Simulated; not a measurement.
SiNi3: the effect of fixed moment

The system is SiNi3.

```
Ni Si
1.0
     1.29280    0.74640    7.66199
    -1.29280    0.74640    7.66199
     0.00000   -1.49280    7.66199
Ni Si
3 1
Direct
  0.25473 0.25473 0.25473
  0.50000 0.50000 0.50000
  0.74527 0.74527 0.74527
  0.00000 0.00000 0.00000
```

The cell comes from a database or a generator and needn't be the stable form of this composition.

Alike in all runs:

```yaml
Program: an electronic-structure code
Task: single point
Functional: PBEsol
Potentials_or_basis: built-in PAW
Cutoff: "420 eV (not typed: the program's choice for these potentials)"
k_mesh: 10 × 10 × 10
Occupations: fermi-dirac, width 0.05 eV
```

```csv
fixed moment,spin,starting moments,energy over the lowest run (meV/atom),pressure (GPa),largest force (eV/Å)
0,"collinear spin, program default start",-,3.6,-6.4,0.07
0.8,"collinear spin, ferromagnetic start","[0.2666666667, 0.2666666667, 0.2666666667, 0.0] μB",0.0,-6.0,0.03
1.5,"collinear spin, ferromagnetic start","[0.5, 0.5, 0.5, 0.0] μB",20.6,-5.0,0.10
2.2,"collinear spin, ferromagnetic start","[0.7333333333, 0.7333333333, 0.7333333333, 0.0] μB",69.3,-3.1,0.29
3,"collinear spin, ferromagnetic start","[1.0, 1.0, 1.0, 0.0] μB",178.1,-0.5,0.59
3.8,"collinear spin, ferromagnetic start","[1.2666666667, 1.2666666667, 1.2666666667, 0.0] μB",357.9,2.9,0.85
4.5,"collinear spin, ferromagnetic start","[1.5, 1.5, 1.5, 0.0] μB",578.5,6.9,1.11
6,"collinear spin, ferromagnetic start","[2.0, 2.0, 2.0, 0.0] μB",?,?,?
```

Question: What does the run with fixed moment 6 give?

Answer: Energy over the lowest run 1311.7 meV/atom; pressure 18.7 GPa; largest force 1.72 eV/Å.

Worked out: A parabola through the other rows of the energy over the lowest run, of slope 441 meV/atom per unit of fixed moment there, extrapolates to 1132.9 meV/atom, against the run's 1311.7. A parabola through the other rows of the pressure, of slope 7.83 GPa per unit of fixed moment there, extrapolates to 17.1 GPa, against the run's 18.7. A parabola through the other rows of the largest force, of slope 0.667 eV/Å per unit of fixed moment there, extrapolates to 2.02 eV/Å, against the run's 1.72.

Caveats: the total moment is fixed, so each spin has its own Fermi level; the PAW data sets come from PBE, with cores solved anew for the run's functional, which leaves a small shift of forces and pressure; the thresholds are loose for stress; forces of over 1 eV/Å show positions far from the minimum, so gaps and moduli don't describe the material at rest (some runs).

Run times: 8 timed runs behind this (PBEsol single point; inputs of 4 atoms) took 6.6 to 19 s of wall time each (median 14 s), on 2 threads of Arm Neoverse V2. Launch command: `dft run input.yaml --threads 2 --pin off --max-ram 5632MiB --backend cpu --events-out ev --progress --plain --runs-dir out`. The hosts were shared, and the program was a development build.
